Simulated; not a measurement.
# TaF3 under changes of volume

One of the cells (14.843 Å³/atom); the others are scaled copies at fixed shape and fractional positions:

```
Ta F
1.0
     3.90120    0.00000    0.00000
     0.00000    3.90120    0.00000
     0.00000    0.00000    3.90120
Ta F
1 3
Cartesian
  0.0000 0.0000 0.0000
  0.0000 0.0000 1.9506
  0.0000 1.9506 0.0000
  1.9506 0.0000 0.0000
```

- Program: an electronic-structure code
- Functional: LDA
- Potentials or basis: built-in PAW
- Cutoff: 420 eV (not typed: the program's choice for these potentials)
- k mesh: 7 × 7 × 7
- Occupations: fermi-dirac, width 0.05 eV
- Spin: spin-orbit coupling, no magnetisation

| volume (Å³/atom) | energy over the lowest point (meV/atom) | pressure (GPa) |
| --- | --- | --- |
| 13.953 | 183.11 | 29.4 |
| 14.250 | 133.49 | 24.4 |
| 14.547 | ? | ? |
| 14.843 | 59.67 | 15.9 |
| 15.140 | 33.58 | 12.3 |
| 15.437 | 13.96 | 9.0 |
| 15.734 | 0.00 | 6.1 |

Problem. What does the run at 14.547 Å³/atom give?

Solution. Energy over the lowest point 92.63 meV/atom; pressure 19.9 GPa.

Worked out: A Birch-Murnaghan fit of order 3 (a polynomial in V^(-2/3)) to the other rows has no minimum within the range. It gives 92.60 meV/atom at 14.547 Å³/atom, against the run's 92.63, and -dE/dV = 19.9 GPa, against 19.9.

Energies are extrapolated to zero smearing.

Caveats: the PAW data sets come from PBE, with cores solved anew for the run's functional, which leaves a small shift of forces and pressure.

Cost: 7 timed runs behind this (LDA single point with spin-orbit coupling; inputs of 4 atoms) needed 4.4 to 6.1 s of wall time each (median 4.8 s), on 2 threads of Intel Xeon at 2.7 GHz. Launch command: `dft run input.yaml --threads 2 --pin off --max-ram 5632MiB --backend cpu --events-out ev --progress --plain --runs-dir out`. The hosts were shared, and the program was a development build.
